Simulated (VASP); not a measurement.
# ZrH2 (Fm-3m) in VASP: a series of runs, part 2 of 2

VASP 6.6.1. The steps go on from the part before.

## (4) Relaxation of cell and atoms, PBE

The input, INCAR:

```
SYSTEM = ZrH2
PREC = Accurate ; ENCUT = 600
EDIFF = 1E-7 ; ISMEAR = -1
SIGMA = 0.05 ; LREAL = .False.
LASPH = .True. ; NELM = 80
ALGO = Fast ; ISIF = 3
LWAVE = .False. ; LCHARG = .False.
GGA = PE ; IBRION = 2
NSW = 40 ; EDIFFG = -0.005
PSTRESS = 0
```

The input, KPOINTS:

```
regular mesh
0
Gamma
  10 10 10
  0 0 0
```

The input, POSCAR:

```
ZrH2
1.0
    0.0000000000      2.4092250000      2.4092250000
    2.4092250000      0.0000000000      2.4092250000
    2.4092250000      2.4092250000      0.0000000000
Zr H
1 2
Direct
    0.0000000000      0.0000000000      0.0000000000
    0.2500000000      0.2500000000      0.2500000000
    0.7500000000      0.7500000000      0.7500000000
```

Potentials or basis: VASP PAW PBE potentials, release 64 (Zr_sv, H).

Command:

```sh
$ cat potpaw_PBE.64/Zr_sv/POTCAR potpaw_PBE.64/H/POTCAR > POTCAR
$ mpirun -np 1 vasp_std > vasp.out
```

OUTCAR:

```text
SYSTEM = ZrH2
   PREC = Accurate
   ENCUT = 600
   EDIFF = 1E-7
   ISMEAR = -1
   LREAL = .False.
   LASPH = .True.
   NELM = 80
   ISIF = 3
   GGA = PE
   IBRION = 2
   NSW = 40
   EDIFFG = -0.005
   PSTRESS = 0

 ion  position               nearest neighbor table
   1  0.000  0.000  0.000-   3 2.09   3 2.09   3 2.09   2 2.09   3 2.09   2 2.09   2 2.09   2 2.09

   2  0.250  0.250  0.250-   1 2.09   1 2.09   1 2.09   1 2.09
   3  0.750  0.750  0.750-   1 2.09   1 2.09   1 2.09   1 2.09

  LATTYP: Found a face centered cubic cell.
 ALAT       =     4.8184500000

  Lattice vectors:

 A1 = (   0.0000000000,   2.4092250000,   2.4092250000)
 A2 = (   2.4092250000,   0.0000000000,   2.4092250000)
 A3 = (   2.4092250000,   2.4092250000,   0.0000000000)

Analysis of symmetry for initial positions (statically):
=====================================================================
 Subroutine PRICEL returns:
 Original cell was already a primitive cell.

 Routine SETGRP: Setting up the symmetry group for a
 face centered cubic supercell.

 Subroutine GETGRP returns: Found 48 space group operations
 (whereof 48 operations were pure point group operations)
 out of a pool of 48 trial point group operations.
[... 223 lines left out ...]
  band No.  band energies     occupation
      1     -40.8300      2.00000
      2     -18.5835      2.00000
      3     -18.5835      2.00000
      4     -18.5835      2.00000
      5      -1.1880      2.00000
      6       7.0229      2.00000
      7       8.1517      1.99700
      8       8.1517      1.99700
      9       8.1517      1.99700
     10      10.7119      0.00000
     11      10.7119      0.00000
[... 309 lines left out ...]
 k-point    24 :       0.4000    0.3000    0.0000
  band No.  band energies     occupation
      1     -40.7480      2.00000
      2     -19.1050      2.00000
      3     -18.7729      2.00000
      4     -18.7498      2.00000
      5       2.1248      2.00000
      6       2.4770      2.00000
      7       6.6568      2.00000
      8      10.3325      0.00000
      9      10.8607      0.00000
     10      12.0283      0.00000
     11      16.0790      0.00000

 [... further k-points ...]
[... 5 lines left out ...]
  --------------------------------------------------------------------------------------
  -------------------------------------------------------------------------------------
  Total        0.0147551      0.0147551      0.0147551     -0.0000000     -0.0000000      0.0000000
  in kB        0.8506579      0.8506579      0.8506579     -0.0000000     -0.0000000      0.0000000
  external PRESSURE =       0.8506579 kB  Pullay stress =       0.0000000 kB

 VOLUME and BASIS-vectors are now :
 -----------------------------------------------------------------------------
  energy-cutoff  :      600.00
  volume of cell :       27.79
      direct lattice vectors                 reciprocal lattice vectors
     0.000000000  2.404120647  2.404120647    -0.207976251  0.207976251  0.207976251
     2.404120647  0.000000000  2.404120647     0.207976251 -0.207976251  0.207976251
     2.404120647  2.404120647 -0.000000000     0.207976251  0.207976251 -0.207976251

 POSITION                                       TOTAL-FORCE (eV/Angst)
 -----------------------------------------------------------------------------------
      2.40412      0.00000      2.40412         0.000000      0.000000     -0.000000
      1.20206      1.20206      1.20206         0.000000      0.000000      0.000000
      3.60618      3.60618      3.60618        -0.000000     -0.000000     -0.000000
 -----------------------------------------------------------------------------------
    total drift:                                0.000000     -0.000000      0.000000

  FREE ENERGIE OF THE ION-ELECTRON SYSTEM (eV)
  ---------------------------------------------------
  free  energy   TOTEN  =       -16.9901582642 eV

  energy  without entropy=      -16.9764327799  energy(sigma->0) =      -16.98329552

 reached required accuracy - stopping structural energy minimisation
```

It took 1.9 min on 1 thread of Intel Xeon Platinum 8259CL at 2.50GHz (Skylake/Cascade Lake), shared host; peak memory 0.17 GiB.

Results:

```
Free energy                            : -16.9902 eV
Relaxed volume                         : 9.26 Å³/atom
Relaxed cell                           : a = 3.400 Å, b = 3.400 Å, c = 3.400 Å, α = 60.00°, β = 60.00°, γ = 60.00°
Space group after relaxing (to 0.05 Å) : Fm-3m (No. 225)
Energy gained by relaxing              : 0.1 meV/atom
Ionic steps                            : 2
Pressure after relaxing                : 0.1 GPa
Band gap on the k mesh                 : none (metal or under the smearing width)
```

The path:
| step | energy change (eV) | largest force (eV/Å) | pressure (GPa) | volume (Å³) |
| --- | --- | --- | --- | --- |
| 1 | 0.0000 | 0.0000 | -0.75 | 27.97 |
| 2 | -0.0004 | 0.0000 | 0.09 | 27.79 |

Final structure:
```
Zr H
1.0
     0.00000    2.40412    2.40412
     2.40412    0.00000    2.40412
     2.40412    2.40412    0.00000
Zr H
1 2
Direct
  0.00000 0.00000 0.00000
  0.25000 0.25000 0.25000
  0.75000 0.75000 0.75000
```

## (5) Summary

```csv
task,potentials or basis,cell,k mesh,cutoff (eV),smearing,mesh quality,gap on the mesh (eV),pressure (GPa)
single point,"VASP PAW PBE potentials, release 64 (Zr_sv_GW, H_GW)",as given,4 × 4 × 4,450,gaussian 0.02 eV,coarse,none,-2.2
single point,"VASP PAW PBE potentials, release 64 (Zr_sv_GW, H_GW)",as given,5 × 5 × 5,450,gaussian 0.02 eV,coarse,none,-2.3
relaxation of cell and atoms,"VASP PAW PBE potentials, release 64 (Zr_sv, H)",relaxed,10 × 10 × 10,600,fermi-dirac 0.05 eV,not flagged,none,0.1
```

Alike in all rows: level PBE; no spin polarisation.

Caveats: some runs use coarse meshes.

Total energies depend on the potentials used, so only differences within one code and one set of settings carry meaning.
